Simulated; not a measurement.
## K3VS4, one structure, two calculations

Cell: a structure deposited in the COD, ions relaxed with PBE at fixed cell.

Space group Pnma (No. 62); a = 9.1430, b = 10.5900, c = 9.1070 Å.

| site | Wyckoff | site symmetry | x | y | z |
| --- | --- | --- | --- | --- | --- |
| K1 | 8d | 1 | 0.0519 | 0.9545 | 0.2078 |
| K9 | 4c | .m. | 0.1398 | 0.2500 | 0.4132 |
| V | 4c | .m. | 0.2170 | 0.2500 | 0.9856 |
| S17 | 4c | .m. | 0.9991 | 0.2500 | 0.0790 |
| S21 | 4c | .m. | 0.1989 | 0.2500 | 0.7497 |
| S25 | 8d | 1 | 0.3314 | 0.0820 | 0.0526 |

One atom of each set is listed.

First run. All values are calculated (DFT, PBE, plane waves and PAW, scalar-relativistic, 420 eV cutoff, Γ-centred 3×3×3 k-points, Fermi–Dirac smearing 0.02 eV), not measured.

```csv
site,V_zz (10²¹ V/m²),η
K1,1.20,0.73
K9,1.75,0.56
V,-0.65,0.76
S17,0.81,0.51
S21,1.57,0.48
S25,0.78,0.16
```

Second run. The same atoms and settings, except that the functional is LDA.

Question: Given the first result, estimate the second.

Answer: 

| site | V_zz | η | change of V_zz |
| --- | --- | --- | --- |
| K1 | 1.13 | 0.82 | -0.07 |
| K9 | 1.62 | 0.52 | -0.13 |
| V | -0.64 | 0.80 | +0.01 |
| S17 | -0.33 | 0.86 | – |
| S21 | 1.02 | 0.77 | -0.55 |
| S25 | 0.34 | 0.32 | -0.44 |

The largest change of V_zz along a kept axis is on S21, from 1.57 to 1.02. In per cent, |V_zz| changes by -7 to -6 on K, -1 on V, -57 to -35 on S (all sites that start above 0.5, bar those whose gradient vanishes or changes sign or whose main axis turns by over 40°). Where |V_zz| stays above 0.1 and the axes keep their order, η moves most on S21, from 0.48 to 0.77. On S17 the largest principal value lies along another axis in the second run, so the two V_zz can't be compared directly.

For the second run: The largest force is 0.4 eV/Å, so the atoms aren't at the calculated equilibrium and relaxing them would move these values.

Run times: of two timed runs behind this (inputs of 32 atoms), the shorter took 32 s of wall time and the longer 79 s, on 4 threads of AMD EPYC 7R43 (Zen 3). Launch command: `dft run input.yaml --threads 4 --pin off --max-ram 10240MiB --backend cpu --events-out ev --progress --plain --runs-dir out`. The hosts were shared, so the times are rough. The program was a development build.
